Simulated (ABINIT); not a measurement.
The system is HfPd.

```
Hf Pd
1.0
     3.30558    0.00000    0.00000
     0.00000    3.30558    0.00000
     0.00000    0.00000    3.30558
Hf Pd
1 1
Cartesian
  0.0000 0.0000 0.0000
  1.6528 1.6528 1.6528
```

The cell comes from a database or a generator and needn't be the stable form of this composition.

Program: ABINIT 10.8.3 (patched build). Alike in all runs: no spin polarisation; cell as given; smearing fermi-dirac 0.05 eV.

Problem. Order these runs on this cell by their pressure, lowest first.
A. level LDA-PZ; potentials or basis JTH PAW LDA v2.0; k mesh 8 × 8 × 8; cutoff (eV) 626; fine-grid cutoff 1224.51 eV; mesh quality not flagged
B. level PBEsol; potentials or basis JTH PAW PBE v2.0; k mesh 6 × 6 × 6; cutoff (eV) 626; fine-grid cutoff 1224.51 eV; mesh quality not flagged
C. level PBE; potentials or basis JTH PAW PBE v2.0; k mesh 8 × 8 × 8; cutoff (eV) 626; fine-grid cutoff 1224.51 eV; mesh quality not flagged
D. level revPBE; potentials or basis JTH PAW PBE v2.0; k mesh 8 × 8 × 8; cutoff (eV) 626; fine-grid cutoff 1224.51 eV; mesh quality not flagged
E. level r2SCAN; potentials or basis JTH PAW PBE v2.0; k mesh 5 × 5 × 5; cutoff (eV) 762; fine-grid cutoff 1360.57 eV; mesh quality coarse

Solution. A (-8.0 GPa), B (-3.5 GPa), E (1.2 GPa), C (3.0 GPa), D (5.5 GPa).

Caveats: some runs use coarse meshes; the PAW data sets were made with another functional, which shifts forces and pressure a little (some runs).

Wall times with 2 atoms in the input: PBEsol single point, 40 s; r2SCAN single point, 69 s; LDA-PZ band structure, 84 s; PBE band structure, 92 s; revPBE band structure, 98 s. They ran on one thread of Arm Neoverse V2. Launch command: `abinit run.abi > log 2>&1`. The times give a sense of scale, and aren't a controlled comparison. The hosts were shared with other jobs.
